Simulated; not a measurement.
# Two runs on MnHg

The geometry is COD entry 1522376, unchecked; take it as a test cell. The listed cell was then made from it by scaling, straining or moving an atom.

First run: DFT, PBE, all-electron LAPW, scalar-relativistic.

Command: `dft run input.yaml --threads 1 --pin off --max-ram 3072MiB --backend cpu --events-out ev --progress --plain --runs-dir out` The run took 2.7 min on 1 thread of Arm Neoverse V1 (shared host).

```yaml
crystal:
  lattice:
    - [3.281512862, 0.0, 0.0]
    - [0.0, 3.281512862, 0.0]
    - [0.0, 0.0, 3.281512862]
  atoms:
    - { symbol: Mn, position: [0.5, 0.5, 0.5], spin: 4.0 }
    - { symbol: Hg, position: [0.0, 0.0, 0.0] }
magnetization:
  spin_polarized: true
kpoints:
  mp_grid: { grid: [10, 10, 10] }
scf:
  occupations: { method: fermi_dirac, width: 0.05 }
hamiltonian:
  xc: pbe
  pseudopotentials: { kind: all_electron, lapw: { basis_error: 0.001 } }
output:
  forces: true
  stress: true
relax:
  f_tol: 0.005
  max_steps: 80
  cell: {}
```

Result: converged; relaxed volume 18.344 Å³/atom; moment 3.93 μB; 36 SCF iterations in all.

No spin–orbit coupling, which matters for the heavy atoms here.

The input is then changed:

```diff
@@ -13,7 +13,10 @@
 scf:
   occupations: { method: fermi_dirac, width: 0.05 }
+  algorithm: density_mixing
+  mixing: { algorithm: broyden, beta: 0.9, ndim: 4 }
 hamiltonian:
   xc: pbe
   pseudopotentials: { kind: all_electron, lapw: { basis_error: 0.001 } }
+  hubbard: { sites: [{ species: Mn, l: d, u_eff: 1.0 }], double_counting: amf }
 output:
   forces: true
```

Task: Predict the outcome of the changed run.

Result: It converged; relaxed volume 18.371 Å³/atom; moment 3.95 μB; 73 SCF iterations in all.
